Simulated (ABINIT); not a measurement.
**CdCl2 in ABINIT: the effect of functional**

The system is CdCl2.

```
Cd Cl
1.0
     1.92500    1.11140    5.82000
    -1.92500    1.11140    5.82000
     0.00000   -2.22280    5.82000
Cd Cl
1 2
Direct
  0.00000 0.00000 0.00000
  0.75000 0.75000 0.75000
  0.25000 0.25000 0.25000
```

Alike in all runs:

- Program: ABINIT 10.8.3 (patched build)
- Task: band structure
- k mesh: 8 × 8 × 8
- Occupations: fermi-dirac, width 0.05 eV
- Spin: no spin polarisation

```tsv
functional	potentials or basis	cutoff	gap on the mesh (eV)	pressure (GPa)	largest force (eV/Å)
PBEsol	PseudoDojo NC SR PBEsol v0.4.1 standard	1388 eV	3.27	-1.4	0.31
LDA	JTH PAW LDA v2.0	680 eV	3.06	-3.7	0.44
r2SCAN	JTH PAW PBE v2.0	816 eV	?	?	?
```

Question: What does the run with functional r2SCAN give?

Answer: gap on the mesh 4.03 eV; pressure -0.2 GPa; largest force 0.20 eV/Å.

Caveats: the cell's inner coordinates are idealised or old, which leaves forces on the atoms; the PAW data sets were made with another functional, which shifts forces and pressure a little (some runs).

A k mesh can miss the band edges.

The runs don't all hold the same shells in valence.

Wall time of the runs with 3 atoms in the input: LDA band structure, 47 s; PBEsol band structure, 3.4 min; r2SCAN band structure, 7.3 min. They ran on 4 MPI ranks of AMD EPYC 9R45 (Zen 5). The times give a sense of scale, and aren't a controlled comparison. The hosts were shared with other jobs, which can slow a run.
